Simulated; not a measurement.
CoPd under changes of volume

One of the cells (13.473 Å³/atom); the others are scaled copies at fixed shape and fractional positions:

```
Pd Co
1.0
     1.34593    0.77707    4.29392
    -1.34593    0.77707    4.29392
     0.00000   -1.55415    4.29392
Pd Co
1 1
Cartesian
  0.0000 0.0000 6.4409
  0.0000 0.0000 0.0000
```

The cell comes from a database or a generator and needn't be the stable form of this composition.

```yaml
Program: an electronic-structure code
Functional: LDA
Potentials_or_basis: built-in PAW
Cutoff: "420 eV (not typed: the program's choice for these potentials)"
k_mesh: 11 × 11 × 11
Occupations: fermi-dirac, width 0.05 eV
Spin: collinear spin, ferromagnetic start
Starting_moments: "[0.0, 2.0] μB"
```

| volume (Å³/atom) | energy over the lowest point (meV/atom) | pressure (GPa) | moment (μB per cell) |
| --- | --- | --- | --- |
| 12.665 | 0.00 | -5.2 | 2.14 |
| 12.934 | 12.33 | -9.3 | 2.15 |
| 13.203 | 31.24 | -13.0 | 2.16 |
| 13.473 | 55.93 | -16.2 | 2.17 |
| 13.742 | 85.71 | -19.0 | 2.17 |
| 14.012 | 119.92 | -21.5 | 2.18 |
| 14.281 | ? | ? | ? |

What does the run at 14.281 Å³/atom give?

Energy over the lowest point 157.98 meV/atom; pressure -23.6 GPa; moment 2.18 μB per cell.

Worked out: A Birch-Murnaghan fit of order 3 (a polynomial in V^(-2/3)) to the other rows has its minimum at 12.37 Å³/atom, just outside them, with B0 = V·E''(V) = 236 GPa and B' = 5.0 at fixed shape and positions, which overstates the stiffness. It gives 157.91 meV/atom at 14.281 Å³/atom, against the run's 157.98, and -dE/dV = -23.7 GPa, against -23.6. A straight line through the other rows of the moment, of slope 0.0286 μB per Å³/atom, extrapolates to 2.19 μB, against the run's 2.18.

Energies are extrapolated to zero smearing.

Caveats: the PAW data sets come from PBE, with cores solved anew for the run's functional, which leaves a small shift of forces and pressure.

Run times: 7 timed runs behind this (LDA single point; inputs of 2 atoms) needed 13 to 18 s of wall time each (median 16 s), on one thread of Intel Xeon at 2.3 GHz. Launch command: `dft run input.yaml --threads 1 --pin off --max-ram 3584MiB --backend cpu --events-out ev --progress --plain --runs-dir out`. The hosts were shared with other jobs. The program was a development build.
